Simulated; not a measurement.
## TaN: zone-centre modes at -3 GPa

These are results of DFT PBEsol, scalar-relativistic, plane waves, PAW, not measurements. Plane waves to 420 eV; Γ-centred k mesh 18×18×14; Fermi-Dirac smearing of 0.15 eV. No spin polarisation. Phonons by linear response, acoustic sum rule imposed.

The cell, relaxed at -3 GPa:
```yaml
crystal:
  lattice:
    - [2.93305, 0.00000, 0.00000]
    - [-1.46653, 2.54010, 0.00000]
    - [0.00000, 0.00000, 2.87723]
  atoms:
    - { symbol: Ta, position: [0.33333, 0.66667, 0.50000] }
    - { symbol: N, position: [0.00000, 0.00000, 0.00000] }
```

In a metal, frequencies and elastic constants depend on the k mesh and the smearing, soft modes and shear constants most. Spin–orbit coupling is left out, which matters for heavy elements. A semilocal functional can close a gap that the real compound has.

Problem. Is this structure stable against zone-centre distortions?

Solution. Yes, at Γ: no optical mode is imaginary. Strains and other wave vectors aren't tested by this run.

Problem. List the optical modes at Γ (i marks imaginary ones).

Solution.
```json
{"frequency (meV)": "64.9", "degeneracy": "2"}
{"frequency (meV)": "67.6", "degeneracy": "1"}
```

This form isn't the usual stable structure of the compound at low pressure.

Cost: 1 run of about 1 core-minutes, on AMD EPYC 7R43 (Zen 3) (shared hosts).